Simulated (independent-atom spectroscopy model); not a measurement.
Microprobe k-ratios of BaCo₂As₂O₈

Material: BaCo₂As₂O₈, density 5.207 g/cm³ (from a cell in the Crystallography Open Database). k-ratios are calculated against notional pure-element standards by Monte Carlo with 8000 tracks; absorption is included, secondary fluorescence is not, and H to Be give no line. Absorption of lines under 1 keV comes from tables that are poor there, so their k-ratios are uncertain by tens of per cent; lines near an edge of the matrix are ill-defined too.

Beam 20 keV at normal incidence, take-off angle 52.5°.

```
 line  mass share (%)  k-ratio  k / mass fraction  escaping fraction  mean depth (nm)
Ba Lα            25.8    0.222               0.86               0.92              490
Co Kα            22.1    0.212               0.96               0.95              440
As Lα            28.1    0.138               0.49               0.35              570
 O Kα            24.0    0.137               0.57               0.28              600
```

Run: 2.3 s of CPU time on 1 thread of Intel(R) Xeon(R) Processor @ 2.60GHz (shared host), peak memory 0.87 GiB. The time includes the standards where they had not yet been cached.
